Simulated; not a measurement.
# KRb2RhF6: a fit and a missing row

KRb2RhF6, Fm-3m, a = 9.063 Å. The structure is a COD entry; whether it is the stable form wasn't checked. The program: PBE, PAW, 420 eV, Γ-centred 6×6×6 mesh on 10 atoms, Gaussian smearing 0.02 eV; no spin polarisation. Shape and atoms are relaxed at each volume; pressure is positive in compression.

| V (Å³/atom) | P (GPa) |
| --- | --- |
| 16.376 | 6.34 |
| 16.934 | 4.27 |
| 17.493 | 2.57 |
| 18.051 | 1.17 |
| 18.609 | 0.02 |
| 19.167 | -0.92 |
| 19.726 | -1.68 |
| 20.470 | ? |

Problem. Take V0 = 18.609 Å³/atom, count pressures from its P0 = 0.02 GPa, fit the third-order Birch–Murnaghan form to the other rows, and predict the missing pressure.

Solution. With the Eulerian strain f = ½[(V0/V)^(2/3) − 1] and y = (P − P0)/[3f(1 + 2f)^(5/2)], the form is the line y = B0 + 1.5 B0 (B0′ − 4) f. Rows (f, y): 0.04448, 38.3; 0.03245, 37.3; 0.02105, 36.4; 0.01025, 35.5; -0.00975, 33.8; -0.01906, 32.8. Means f = 0.01324, y = 35.683; Σ(Δf)² = 0.002987, ΣΔfΔy = 0.2554; the slope is their ratio. y = 34.55 + 85.50 f GPa, so B0 = 34.5 GPa and B0′ = 4 + 2 × (85.50)/(3 × 34.55) = 5.65. At V = 20.470, f = -0.03078, y = 31.92 and P = -2.49 GPa. The run gave -2.49 GPa, the same to the digits shown. The form still works here, 22 % of the fitted range beyond its end.

Cost: 8 runs of about 9.4 core-minutes in all, on AMD EPYC (Zen 3) (shared hosts).